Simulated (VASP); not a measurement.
Input of a VASP 6.6.1 run:

File INCAR:

```
SYSTEM = AlGaN2
PREC = Accurate ; ENCUT = 520
EDIFF = 1E-7 ; ISMEAR = 0
SIGMA = 0.1 ; LREAL = .FALSE.
LASPH = .TRUE. ; NELM = 100
ALGO = Normal ; ISIF = 2
LWAVE = .FALSE. ; LCHARG = .FALSE.
GGA = PE ; NBANDS = 21
```

File KPOINTS:

```
regular mesh
0
G
  6 6 4
  0 0 0
```

The input POSCAR:

```
AlGaN2
1.0
    3.1452827500      0.0000000000      0.0000000000
   -1.5726413700      2.7238946000      0.0000000000
    0.0000000000      0.0000000000      5.0968937900
Al Ga N
1 1 2
Direct
    0.0000000000      0.0000000000      0.9992637600
    0.6666666900      0.3333333400      0.4971742000
    0.6666666900      0.3333333400      0.1118036400
    0.0000000000      0.0000000000      0.6281583900
```

Potentials or basis: VASP PAW PBE potentials, release 64 (Al, Ga_d, N).

Run with:

```console
$ cat potpaw_PBE.64/Al/POTCAR potpaw_PBE.64/Ga_d/POTCAR potpaw_PBE.64/N/POTCAR > POTCAR
$ mpirun -np 1 vasp_std > vasp.out
```

**Question.** Predict the largest force.

**Answer.** 0.039 eV/Å.

**Question.** Estimate the band gap on the k mesh.

**Answer.** 2.88 eV, direct.

**Question.** What does it give for the pressure?

**Answer.** 4.9 GPa.

Forces on the atoms (eV/Å):
```
Al   0.000  0.000  0.023
Ga   0.000  0.000  0.002
N    0.000  0.000 -0.039
N    0.000  0.000  0.014
```

PBE gaps usually lie below the measured ones, often by a third to a half.

Cost: the PBE single point behind this (4 atoms in its input) took 15 s on one MPI rank of Intel Xeon Platinum 8488C (Sapphire Rapids). The host was shared with other jobs, which can slow a run.
